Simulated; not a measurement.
# Al$_{9}$Ga$_{9}$CN$_{17}$: course of a relaxation

The calculation used DFT PBE, scalar-relativistic, plane waves, PAW. (420 eV cutoff, 2×2×2 k-mesh, shifted by half a step, Gaussian smearing of 0.01 eV, collinear spin)

What was changed: C on a N site (Wyckoff letter c), charge +0, atoms relaxed at the host's cell.

In a supercell of 36 atoms the defect feels its periodic images, and the cell reads as a metal on the mesh, so a level in the gap can't be told from a carrier in the bands.

Command:

```bash
dft run input.yaml --threads 4 --pin off --max-ram 10240MiB --backend cpu --events-out ev --progress --plain --runs-dir out
```

Input:

```yaml
crystal:
  lattice:
    - [4.7583312058, 2.7472238025, 5.1427755772]
    - [-4.7583312058, 2.7472238026, 5.1427755772]
    - [-1.0e-10, -5.4944476051, 5.1427755772]
  atoms:
    - { symbol: Al, position: [0.666431796, 0.666431796, 0.666431796] }
    - { symbol: Al, position: [0.666431796, 0.9997651293, 0.3330984626] }
    - { symbol: Al, position: [0.9990522735, 0.3206475294, 0.6673866067], spin: 0.2 }
    - { symbol: Al, position: [0.666431796, 0.3330984626, 0.9997651293] }
    - { symbol: Al, position: [0.9997651293, 0.666431796, 0.3330984626] }
    - { symbol: Al, position: [0.3282265271, 0.9938013108, 0.6743454149], spin: 0.2 }
    - { symbol: Al, position: [0.9997651293, 0.9997651293, 0.9997651293] }
    - { symbol: Al, position: [0.3343561016, 0.3340089053, 0.3330846205], spin: 0.2 }
    - { symbol: Al, position: [0.3330984626, 0.666431796, 0.9997651293] }
    - { symbol: Ga, position: [0.3912570298, 0.3785317655, 0.7251619751], spin: 0.2 }
    - { symbol: Ga, position: [0.3879792369, 0.7213125703, 0.3879792369] }
    - { symbol: Ga, position: [0.7213125703, 0.0546459036, 0.7213125703] }
    - { symbol: Ga, position: [0.3879792369, 0.0546459036, 0.0546459036] }
    - { symbol: Ga, position: [0.7213125703, 0.3879792369, 0.3879792369] }
    - { symbol: Ga, position: [0.0546459036, 0.7213125703, 0.7213125703] }
    - { symbol: Ga, position: [0.7213125703, 0.7213125703, 0.0546459036] }
    - { symbol: Ga, position: [0.0546459036, 0.0546459036, 0.3879792369] }
    - { symbol: Ga, position: [0.0546459036, 0.3879792369, 0.0546459036] }
    - { symbol: C, position: [0.2619897712, 0.2566522646, 0.5867126994], spin: 0.2 }
    - { symbol: "N", position: [0.2594433652, 0.5927766985, 0.2594433652] }
    - { symbol: "N", position: [0.5927766985, 0.9261100319, 0.5927766985] }
    - { symbol: "N", position: [0.2594433652, 0.9261100319, 0.9261100319] }
    - { symbol: "N", position: [0.5927766985, 0.2594433652, 0.2594433652] }
    - { symbol: "N", position: [0.9261100319, 0.5927766985, 0.5927766985] }
    - { symbol: "N", position: [0.5927766985, 0.5927766985, 0.9261100319] }
    - { symbol: "N", position: [0.9261100319, 0.9261100319, 0.2594433652] }
    - { symbol: "N", position: [0.9261100319, 0.2594433652, 0.9261100319] }
    - { symbol: "N", position: [0.542723383, 0.542723383, 0.542723383] }
    - { symbol: "N", position: [0.542723383, 0.8760567163, 0.2093900497] }
    - { symbol: "N", position: [0.8760567163, 0.2093900497, 0.542723383] }
    - { symbol: "N", position: [0.542723383, 0.2093900497, 0.8760567163] }
    - { symbol: "N", position: [0.8760567163, 0.542723383, 0.2093900497] }
    - { symbol: "N", position: [0.2093900497, 0.8760567163, 0.542723383] }
    - { symbol: "N", position: [0.8760567163, 0.8760567163, 0.8760567163] }
    - { symbol: "N", position: [0.2093900497, 0.2093900497, 0.2093900497] }
    - { symbol: "N", position: [0.2093900497, 0.542723383, 0.8760567163] }
  host:
    lattice:
      - [3.1722208039, 0.0, 0.0]
      - [-1.5861104019, 2.7472238026, 0.0]
      - [0.0, 0.0, 5.1427755772]
    atoms:
      - { symbol: Al, position: [0.0, 0.0, 0.9992953879] }
      - { symbol: Ga, position: [0.6666666667, 0.3333333333, 0.4972710442] }
      - { symbol: "N", position: [0.6666666667, 0.3333333333, 0.1116634289] }
      - { symbol: "N", position: [0.0, 0.0, 0.628170149] }
basis:
  ecutwfc: 420
  xc_grid: 2
kpoints:
  mp_grid: { grid: [2, 2, 2], shift: [0.5, 0.5, 0.5] }
hamiltonian:
  xc: pbe
scf:
  occupations: { method: gaussian, width: 0.01 }
output:
  forces: true
  stress: false
  eigenvalues: true
  populations: true
  charged_corrections:
    defect_position: [0.25944337, 0.25944337, 0.5927767]
    epsilon: [[9.311, 0.0, 0.0], [0.0, 9.311, 0.0], [0.0, 0.0, 10.5141]]
  write_density: true
  write_potential: true
  elf: true
  volumetric_format: npy
magnetization:
  spin_polarized: true
relax:
  adjacent_minimum: "off"
  f_tol: 0.025
  max_steps: 45
```

F is the free energy.

Steps:

| step | F − F(1) (eV) | largest force component (eV/Å) |
| --- | --- | --- |
| 1 | 0.0000 | 0.989 |
| 2 | -0.1539 | 0.497 |
| 3 | -0.2027 | 0.427 |
| 4 | -0.2140 | 0.485 |
| 5 | -0.2280 | 0.078 |
| 6 | -0.2191 | 0.334 |
| 7 | -0.2289 | 0.007 |

Relaxed structure:

```cif
data_structure
_symmetry_space_group_name_H-M 'P 1'
_symmetry_Int_Tables_number 1
_cell_length_a 7.5258
_cell_length_b 7.5258
_cell_length_c 7.5258
_cell_angle_alpha 78.436
_cell_angle_beta 78.436
_cell_angle_gamma 78.436
_cell_volume 403.36
loop_
_atom_site_label
_atom_site_type_symbol
_atom_site_fract_x
_atom_site_fract_y
_atom_site_fract_z
_atom_site_occupancy
Al1 Al 0.66665 0.66599 0.66788 1
Al2 Al 0.66607 0.99981 0.33418 1
Al3 Al 0.99264 0.33148 0.66584 1
Al4 Al 0.66665 0.33354 0.00032 1
Al5 Al 0.00015 0.66633 0.33320 1
Al6 Al 0.33173 0.99223 0.66937 1
Al7 Al 0.00015 0.99882 0.00069 1
Al8 Al 0.33173 0.33502 0.32661 1
Al9 Al 0.33459 0.66573 0.00005 1
Ga1 Ga 0.38983 0.38552 0.71981 1
Ga2 Ga 0.38897 0.71917 0.38797 1
Ga3 Ga 0.71970 0.05323 0.72267 1
Ga4 Ga 0.38898 0.05364 0.05348 1
Ga5 Ga 0.71974 0.38833 0.38759 1
Ga6 Ga 0.05471 0.71829 0.72204 1
Ga7 Ga 0.72215 0.72140 0.05572 1
Ga8 Ga 0.05554 0.05452 0.38887 1
Ga9 Ga 0.05474 0.38770 0.05264 1
C1 C 0.26180 0.25989 0.59427 1
N1 N 0.25964 0.59465 0.25738 1
N2 N 0.59329 0.92447 0.59399 1
N3 N 0.25962 0.92305 0.92898 1
N4 N 0.59330 0.25966 0.25881 1
N5 N 0.92519 0.59285 0.59311 1
N6 N 0.59399 0.59284 0.92716 1
N7 N 0.92575 0.92590 0.26028 1
N8 N 0.92519 0.25874 0.92721 1
N9 N 0.54574 0.54473 0.54315 1
N10 N 0.54293 0.87579 0.21011 1
N11 N 0.87165 0.20754 0.54189 1
N12 N 0.54573 0.20881 0.87906 1
N13 N 0.87694 0.54179 0.20945 1
N14 N 0.20878 0.87146 0.54252 1
N15 N 0.87693 0.87513 0.87611 1
N16 N 0.20878 0.20817 0.20581 1
N17 N 0.21069 0.54325 0.87759 1
```

The run converged. It took 5.3 min on 4 threads of Intel(R) Xeon(R) Processor @ 2.50GHz (Skylake/Cascade Lake), on a shared host, peak memory 1.6 GiB.